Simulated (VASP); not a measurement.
The system is MnNi3.

```xyz
4
Lattice="3.5930 0.0000 0.0000 0.0000 3.5930 0.0000 0.0000 0.0000 3.5930" Properties=species:S:1:pos:R:3 pbc="T T T"
Ni    1.7965    1.7965    0.0000
Ni    1.7965    0.0000    1.7965
Ni    0.0000    1.7965    1.7965
Mn    0.0000    0.0000    0.0000
```

| Item | Value |
| --- | --- |
| Program | VASP 6.6.1 |
| Task | relaxation of cell and atoms |
| Functional | LDA |
| Potentials or basis | VASP PAW LDA potentials, release 64 (Ni, Mn_pv) |
| Cutoff | 600 eV |
| k mesh | 6 × 6 × 6 |
| Occupations | fermi-dirac, width 0.05 eV |
| Spin | collinear spin, ferromagnetic start |
| Starting moments | [1.0, 1.0, 1.0, 4.0] μB |

At the start: pressure -20.8 GPa; volume 11.60 Å³/atom.

How do energy, volume and symmetry change on relaxing?

Over 7 steps the energy falls by 95.8 meV/atom and the volume is 10.29 Å³/atom (-11.3 %); space group Pm-3m (No. 221, to 0.05 Å); moment 3.71 μB per cell.

The path:
```tsv
step	energy change (eV)	largest force (eV/Å)	pressure (GPa)	volume (Å³)
1	0.0000	0.0000	-20.80	46.38
2	0.0019	0.0000	33.03	37.00
3	-0.3828	0.0000	-0.64	41.25
4	-0.3830	0.0000	-0.11	41.15
5	-0.3829	0.0000	0.48	41.05
6	-0.3829	0.0000	-0.47	41.22
7	-0.3830	0.0000	-0.04	41.14
```

Final structure:
```yaml
crystal:
  lattice:
    - [3.45215, 0.00000, 0.00000]
    - [0.00000, 3.45215, 0.00000]
    - [0.00000, 0.00000, 3.45215]
  atoms:
    - { symbol: Ni, position: [0.50000, 0.50000, 0.00000] }
    - { symbol: Ni, position: [0.50000, 0.00000, 0.50000] }
    - { symbol: Ni, position: [0.00000, 0.50000, 0.50000] }
    - { symbol: Mn, position: [0.00000, 0.00000, 0.00000] }
```

Caveat: the volume moved by -11 % from the deposited cell, more than functionals usually miss.

The LDA cell relaxation behind this (4 atoms in its input) needed 2.9 min on 2 MPI ranks of Intel Xeon Platinum 8259CL (Skylake/Cascade Lake). The command was `mpirun -np 2 vasp_std > vasp.out`. The host was shared, so the time is rough.
